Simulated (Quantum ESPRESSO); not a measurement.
# LaN (P4/nmm) in Quantum ESPRESSO: reference runs

Aim: a first look at LaN with PBEsol, on the cell as given.

Program: Quantum ESPRESSO 7.5. These are calculated values, not measurements. Logs are shortened: lines on timing, memory, paths and dates and some standing lists are left out, and cuts for length are marked.

### Step 1. The crystal as given

Symmetry: P4/nmm, No. 129, tetragonal system. Conventional cell: a = 4.458 Å, b = 4.458 Å, c = 3.756 Å, α = 90.00°, β = 90.00°, γ = 90.00°. Around La (site symmetry 4mm) lie 4 N at 2.44 Å. N (site symmetry -4m2) has 4 La at 2.44 Å as nearest neighbours.

The cell comes from a database or a generator and needn't be the stable form of this composition.

### Step 2. Single point, PBEsol

pw.in

```
&CONTROL
  calculation = 'scf'
  prefix = 'pwscf'
  outdir = './tmp'
  pseudo_dir = './pseudo'
  tprnfor = .true.
  tstress = .true.
  disk_io = 'low'
/
&SYSTEM
  ibrav = 0
  celldm(1) = 8
  nat = 4
  ntyp = 2
  ecutwfc = 45
  ecutrho = 360
  nbnd = 24
  occupations = 'smearing'
  smearing = 'fd'
  degauss = 0.00367493
/
&ELECTRONS
  conv_thr = 8d-10
  electron_maxstep = 120
  mixing_beta = 0.5
/
ATOMIC_SPECIES
La   138.9055 la_pbesol_v1.uspp.F.UPF
N     14.0070 n_pbesol_v1.2.uspp.F.UPF
CELL_PARAMETERS alat
  1.0531644475940   0.0000000000000   0.0000000000000
  0.0000000000000   1.0531644475940   0.0000000000000
  0.0000000000000   0.0000000000000   0.8872521630302
ATOMIC_POSITIONS crystal
La     0.0000000000    0.5000000000    0.7385100000
La     0.5000000000    0.0000000000    0.2614900000
N      0.0000000000    0.0000000000    0.0000000000
N      0.5000000000    0.5000000000    0.0000000000
K_POINTS automatic
6 6 7 0 0 0
```

pp_density.in

```
&INPUTPP
  prefix = 'pwscf'
  outdir = './tmp'
  filplot = 'density.dat'
  plot_num = 0
/
&PLOT
  nfile = 1
  filepp(1) = 'density.dat'
  iflag = 3
  output_format = 6
  fileout = 'density.cube'
/
```

pp_potential.in

```
&INPUTPP
  prefix = 'pwscf'
  outdir = './tmp'
  filplot = 'potential.dat'
  plot_num = 11
/
&PLOT
  nfile = 1
  filepp(1) = 'potential.dat'
  iflag = 3
  output_format = 6
  fileout = 'potential.cube'
/
```

Potentials or basis: GBRV 1.5 PBEsol.

Command:

```console
$ OMP_NUM_THREADS=1 mpirun -n 2 pw.x -nk 2 -in pw.in > pw.out
$ OMP_NUM_THREADS=1 mpirun -n 1 pp.x -in pp_density.in > pp_density.out
$ OMP_NUM_THREADS=1 mpirun -n 1 pp.x -in pp_potential.in > pp_potential.out
```

pw.out:

```text
This program is part of the open-source Quantum ESPRESSO suite
     for quantum simulation of materials; please cite
         "P. Giannozzi et al., J. Phys.:Condens. Matter 21 395502 (2009);
         "P. Giannozzi et al., J. Phys.:Condens. Matter 29 465901 (2017);
         "P. Giannozzi et al., J. Chem. Phys. 152 154105 (2020);
     in publications or presentations arising from this work. More details at

     Message from routine setup:
     using ibrav=0 with symmetry is DISCOURAGED, use correct ibrav instead

     K-points division:     npool     =       2
     Subspace diagonalization in iterative solution of the eigenvalue problem:
     a serial algorithm will be used

     G-vector sticks info
     --------------------
     sticks:   dense  smooth     PW     G-vecs:    dense   smooth      PW
     Sum        2025    1005    301                58099    20515    3373

     Using Slab Decomposition

     bravais-lattice index     =            0
     lattice parameter (alat)  =       8.0000  a.u.
     unit-cell volume          =     503.8594 (a.u.)^3
     number of atoms/cell      =            4
     number of atomic types    =            2
     number of electrons       =        32.00
     number of Kohn-Sham states=           24
     kinetic-energy cutoff     =      45.0000  Ry
     charge density cutoff     =     360.0000  Ry
     scf convergence threshold =      8.0E-10
     mixing beta               =       0.5000
     number of iterations used =            8  plain     mixing
     Exchange-correlation= SLA  PW   PSX  PSC
                           (   1   4  10   8   0   0   0)

     celldm(1)=   8.000000  celldm(2)=   0.000000  celldm(3)=   0.000000
     celldm(4)=   0.000000  celldm(5)=   0.000000  celldm(6)=   0.000000

     crystal axes: (cart. coord. in units of alat)
               a(1) = (   1.053164   0.000000   0.000000 )
               a(2) = (   0.000000   1.053164   0.000000 )
               a(3) = (   0.000000   0.000000   0.887252 )

     reciprocal axes: (cart. coord. in units 2 pi/alat)
               b(1) = (  0.949519  0.000000  0.000000 )
               b(2) = (  0.000000  0.949519  0.000000 )
               b(3) = (  0.000000  0.000000  1.127075 )

     PseudoPot. # 1 for La read from file:
     la_pbesol_v1.uspp.F.UPF
     Pseudo is Ultrasoft + core correction, Zval = 11.0
     Generated by new atomic code, or converted to UPF format
     Using radial grid of  995 points,  8 beta functions with:
                l(1) =   0
                l(2) =   0
                l(3) =   1
                l(4) =   1
                l(5) =   2
                l(6) =   2
                l(7) =   3
                l(8) =   3
     Q(r) pseudized with  8 coefficients,  rinner =    1.700   1.700   1.700
                                                       1.700   1.700   1.700
                                                       1.700

     PseudoPot. # 2 for N  read from file:
     n_pbesol_v1.2.uspp.F.UPF
     Pseudo is Ultrasoft + core correction, Zval =  5.0
     Generated by new atomic code, or converted to UPF format
     Using radial grid of  729 points,  4 beta functions with:
                l(1) =   0
                l(2) =   0
                l(3) =   1
                l(4) =   1
     Q(r) pseudized with  8 coefficients,  rinner =    0.900   0.900   0.900

     atomic species   valence    mass     pseudopotential
     La               11.00   138.90550     La( 1.00)
     N                 5.00    14.00700     N ( 1.00)

     16 Sym. Ops., with inversion, found ( 8 have fractional translation)

   Cartesian axes

     site n.     atom                  positions (alat units)
         1        La     tau(   1) = (   0.0000000   0.5265822   0.6552446  )
         2        La     tau(   2) = (   0.5265822   0.0000000   0.2320076  )
         3        N      tau(   3) = (   0.0000000   0.0000000   0.0000000  )
         4        N      tau(   4) = (   0.5265822   0.5265822   0.0000000  )

     number of k points=    40  Fermi-Dirac smearing, width (Ry)=  0.0037
                       cart. coord. in units 2pi/alat
        k(    1) = (   0.0000000   0.0000000   0.0000000), wk =   0.0079365
        k(    2) = (   0.0000000   0.0000000   0.1610108), wk =   0.0158730
        k(    3) = (   0.0000000   0.0000000   0.3220215), wk =   0.0158730
        k(    4) = (   0.0000000   0.0000000   0.4830323), wk =   0.0158730
        k(    5) = (   0.0000000   0.1582532   0.0000000), wk =   0.0317460
        k(    6) = (   0.0000000   0.1582532   0.1610108), wk =   0.0634921
[... 32 lines left out ...]
        k(   39) = (  -0.4747597  -0.4747597   0.3220215), wk =   0.0158730
        k(   40) = (  -0.4747597  -0.4747597   0.4830323), wk =   0.0158730

     Dense  grid:    58099 G-vectors     FFT dimensions: (  54,  54,  45)

     Smooth grid:    20515 G-vectors     FFT dimensions: (  36,  36,  32)

     Check: negative core charge=   -0.000001

     Initial potential from superposition of free atoms

     starting charge      31.9412, renormalised to      32.0000

     negative rho (up, down):  1.500E-01 0.000E+00
     Starting wfcs are   48 randomized atomic wfcs

     Self-consistent Calculation

     iteration #  1     ecut=    45.00 Ry     beta= 0.50
     Davidson diagonalization with overlap
     ethr =  1.00E-02,  avg # of iterations =  2.0

     negative rho (up, down):  1.440E-01 0.000E+00
[... 157 lines left out ...]
     iteration # 19     ecut=    45.00 Ry     beta= 0.50
     Davidson diagonalization with overlap
     ethr =  3.40E-12,  avg # of iterations =  4.0

     negative rho (up, down):  9.581E-02 0.000E+00

     End of self-consistent calculation

          k = 0.0000 0.0000 0.0000 (  2583 PWs)   bands (ev):

   -19.5128 -19.1128  -3.7639  -3.7639  -3.6210  -2.5588  -2.5588  -2.4624
    -0.3306   0.4436   8.9557  10.6633  10.6633  10.7418  11.6109  11.6109
    13.4799  13.5339  14.5206  15.2949  15.4247  15.4249  15.4809  15.5460
[... 207 lines left out ...]
   -19.2207 -19.2207  -4.4085  -4.4085  -3.5688  -3.5688  -3.0734  -3.0734
     1.8457   1.8457   9.6382   9.6382  10.4456  10.4456  11.0455  11.0455
    14.7406  14.7406  14.9917  14.9917  15.5980  15.5980  15.6764  15.6764

          k =-0.4748-0.4748 0.0000 (  2560 PWs)   bands (ev):

   -19.2829 -19.2829  -5.0465  -5.0465  -2.8469  -2.8469  -2.4526  -2.4526
     2.1048   2.1048   8.8441   8.8441  10.4574  10.4574  11.3074  11.3074
    13.6386  13.6386  14.2629  14.2629  15.5375  15.5376  15.8301  15.8301

          k =-0.4748-0.4748 0.1610 (  2604 PWs)   bands (ev):

   -19.2699 -19.2699  -4.9478  -4.9478  -3.0123  -3.0123  -2.5688  -2.5688
     2.0976   2.0976   9.1229   9.1229  10.4892  10.4892  11.1288  11.1288
    13.9214  13.9214  14.4978  14.4978  15.5008  15.5008  15.7414  15.7415

          k =-0.4748-0.4748 0.3220 (  2576 PWs)   bands (ev):

   -19.2405 -19.2405  -4.6781  -4.6781  -3.3608  -3.3608  -2.8809  -2.8809
     2.0862   2.0862   9.7022   9.7022  10.5625  10.5625  10.8421  10.8421
    14.5164  14.5164  14.7329  14.7329  15.4855  15.4855  15.7201  15.7202

          k =-0.4748-0.4748 0.4830 (  2588 PWs)   bands (ev):

   -19.2167 -19.2167  -4.3587  -4.3587  -3.6208  -3.6208  -3.2373  -3.2373
     2.0816   2.0816  10.1277  10.1277  10.6233  10.6233  10.6805  10.6805
    14.7074  14.7074  14.7260  14.7260  15.5907  15.5907  15.6453  15.6453

     the Fermi energy is    12.7037 ev

!    total energy              =    -244.93455462 Ry
     estimated scf accuracy    <          2.9E-10 Ry
     smearing contrib. (-TS)   =      -0.00000000 Ry
     internal energy E=F+TS    =    -244.93455462 Ry

     The total energy is F=E-TS. E is the sum of the following terms:
     one-electron contribution =      -2.22009712 Ry
     hartree contribution      =      20.83688521 Ry
     xc contribution           =    -108.62995835 Ry
     ewald contribution        =    -154.92138435 Ry

     convergence has been achieved in  19 iterations

     negative rho (up, down):  9.581E-02 0.000E+00

     Forces acting on atoms (cartesian axes, Ry/au):

     atom    1 type  1   force =     0.00000000    0.00000000    0.00519985
     atom    2 type  1   force =     0.00000000    0.00000000   -0.00519985
     atom    3 type  2   force =     0.00000000    0.00000000    0.00000000
     atom    4 type  2   force =     0.00000000    0.00000000    0.00000000

     Total force =     0.007354     Total SCF correction =     0.000008

     Computing stress (Cartesian axis) and pressure

     negative rho (up, down):  9.581E-02 0.000E+00
          total   stress  (Ry/bohr**3)                   (kbar)     P=      -38.31
  -0.00028356   0.00000000   0.00000000          -41.71        0.00        0.00
   0.00000000  -0.00028356   0.00000000            0.00      -41.71        0.00
   0.00000000   0.00000000  -0.00021406            0.00        0.00      -31.49

=------------------------------------------------------------------------------=
   JOB DONE.
=------------------------------------------------------------------------------=
```

pp_potential.out:

```text
This program is part of the open-source Quantum ESPRESSO suite
     for quantum simulation of materials; please cite
         "P. Giannozzi et al., J. Phys.:Condens. Matter 21 395502 (2009);
         "P. Giannozzi et al., J. Phys.:Condens. Matter 29 465901 (2017);
         "P. Giannozzi et al., J. Chem. Phys. 152 154105 (2020);
     in publications or presentations arising from this work. More details at

     IMPORTANT: XC functional enforced from input :
     Exchange-correlation= PBESOL
                           (   1   4  10   8   0   0   0)
     Any further DFT definition will be discarded
     Please, verify this is what you really want

     G-vector sticks info
     --------------------
     sticks:   dense  smooth     PW     G-vecs:    dense   smooth      PW
     Sum        2025    1005    301                58099    20515    3373

     Using Slab Decomposition

     Check: negative core charge=   -0.000001

     negative rho (up, down):  9.581E-02 0.000E+00

     Calling punch_plot, plot_num =  11
     Writing data to file  potential.dat
     Reading data from file  potential.dat

     Writing data to be plotted to file potential.cube
     Plot Type: 3D                     Output format: Gaussian cube

=------------------------------------------------------------------------------=
   JOB DONE.
=------------------------------------------------------------------------------=
```

It took 64 s on 2 MPI ranks of Arm Neoverse V1, shared host; peak memory 0.7 GiB.

Results:

- Free energy: -3332.5044 eV
- Pressure: -3.8 GPa
- Largest force: 0.134 eV/Å
- Band gap on the k mesh: 1.60 eV, indirect (least direct gap 1.87 eV)

Forces on the atoms (eV/Å):
```
La   0.000  0.000  0.134
La   0.000  0.000 -0.134
N    0.000  0.000  0.000
N    0.000  0.000  0.000
```

Caveat: spin-orbit coupling is left out, which moves the levels of the heavy elements; an odd mesh through Γ misses points on the zone boundary, where band edges often lie.
